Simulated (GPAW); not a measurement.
Runs of GPAW 26.7.0 on BaH2. Symmetry: P6_3/mmc, No. 194, hexagonal system. The conventional cell has a = 4.462 Å, b = 4.462 Å, c = 6.055 Å, α = 90.00°, β = 90.00°, γ = 120.00°. Around Ba (site symmetry -6m2) lie 3 H at 2.58 Å. H (site symmetry -3m) has 6 Ba at 2.99 Å and 8 H at 2.99 to 3.03 Å as nearest neighbours. H (site symmetry -6m2) has 3 Ba at 2.58 Å as nearest neighbours. The cell comes from a database or a generator and needn't be the stable form of this composition.

| task | level | potentials or basis | cell | k mesh | cutoff (eV) | band path | band points | convergence | supercell | supercell k mesh | gap on the mesh (eV) | pressure (GPa) |
| --- | --- | --- | --- | --- | --- | --- | --- | --- | --- | --- | --- | --- |
| single point | PBEsol | PAW data sets generated in the run's folder for this functional, pw | atoms moved at random, drawn with an rms of 0.05 Å | 7 × 7 × 5 | 600 | - | - | - | - | - | 1.68 | -1.9 |
| band structure | r2SCAN | GPAW PAW data sets (gpaw-data 1.2.1), pw | as given | 6 × 6 × 4 | 600 | GMKGALHA,LM,KH | 100 | - | - | - | 2.16 | -0.3 |
| phonons | PBE | GPAW PAW data sets (gpaw-data 1.2.1), pw | relaxed | 5 × 5 × 3 | 510 | - | - | density=1e-06 eigenstates=1e-09 | 1 × 1 × 1 | 5 × 5 × 3 | (a) | 0.0 |
| single point | PBEsol | PAW data sets generated in the run's folder for this functional, pw | as given | 7 × 7 × 5 | 600 | - | - | - | - | - | (b) | -2.0 |

Alike in all rows: no spin polarisation; smearing fermi-dirac 0.05 eV.

Problem. Estimate the missing entries.

Solution. (a) 2.17; (b) 1.69.

Caveats: spin-orbit coupling is left out, which moves the levels of the heavy elements; an odd mesh through Γ misses points on the zone boundary, where band edges often lie (some runs); the PAW data sets were made with another functional, which shifts forces and pressure a little (some runs); the cutoff is short for stress and forces, so pressures can be off by a GPa or more (some runs); the LO-TO splitting is left out (some runs).

A k mesh can miss the band edges, and the runs leave out spin-orbit coupling on Ba.

Wall time of the runs: PBEsol single point (2 runs, 6 atoms), 52 s to 3.2 min each on one thread of Arm Neoverse V2; PBE phonon run, 2.7 min on one thread of Intel Xeon Platinum 8375C (Ice Lake); r2SCAN band structure (6 atoms), 7.9 min on one thread of Intel Xeon Platinum 8375C (Ice Lake). The times give a sense of scale, and aren't a controlled comparison. The hosts were shared, so the times are rough.
